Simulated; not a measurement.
# TiRh under changes of volume

One of the cells (14.955 Å³/atom); the others are scaled copies at fixed shape and fractional positions:

```xyz
2
Lattice="2.9880 0.0000 0.0000 0.0000 2.9880 0.0000 0.0000 0.0000 3.3500" Properties=species:S:1:pos:R:3 pbc="T T T"
Rh    0.0000    0.0000    0.0000
Ti    1.4940    1.4940    1.6750
```

| Item | Value |
| --- | --- |
| Program | unnamed code |
| Functional | PBE0 |
| Potentials or basis | built-in PAW |
| Cutoff | 420 eV (not typed: the program's choice for these potentials) |
| k mesh | 6 × 6 × 6 |
| Occupations | fermi-dirac, width 0.05 eV |
| Spin | no spin polarisation |

| volume (Å³/atom) | energy over the lowest point (meV/atom) | pressure (GPa) |
| --- | --- | --- |
| 14.057 | ? | ? |
| 14.356 | 1.96 | 3.4 |
| 14.656 | 0.00 | -1.1 |
| 14.955 | 0.84 | -5.0 |
| 15.254 | 13.74 | -8.7 |
| 15.553 | 33.17 | -12.0 |
| 15.852 | 58.41 | -14.9 |

**Question.** What does the run at 14.057 Å³/atom give?

**Answer.** Energy over the lowest point 13.00 meV/atom; pressure 8.4 GPa.

Worked out: A Birch-Murnaghan fit of order 3 (a polynomial in V^(-2/3)) to the other rows has its minimum at 14.66 Å³/atom with B0 = V·E''(V) = 196 GPa (rough, since the energies scatter) at fixed shape and positions, which overstates the stiffness. It gives 13.37 meV/atom at 14.057 Å³/atom, against the run's 13.00, and -dE/dV = 7.8 GPa, against 8.4.

Energies are extrapolated to zero smearing.

Caveats: the PAW data sets come from PBE, with cores solved anew for the run's functional, which leaves a small shift of forces and pressure; the thresholds are loose for stress.

Cost: 7 timed runs behind this (PBE0 single point; inputs of 2 atoms) took 37 to 77 s of wall time each (median 56 s), on one NVIDIA H100 GPU, with 2 threads of AMD EPYC 7R13 (Zen 3). The hosts were shared, so the times are rough. The program was a development build.
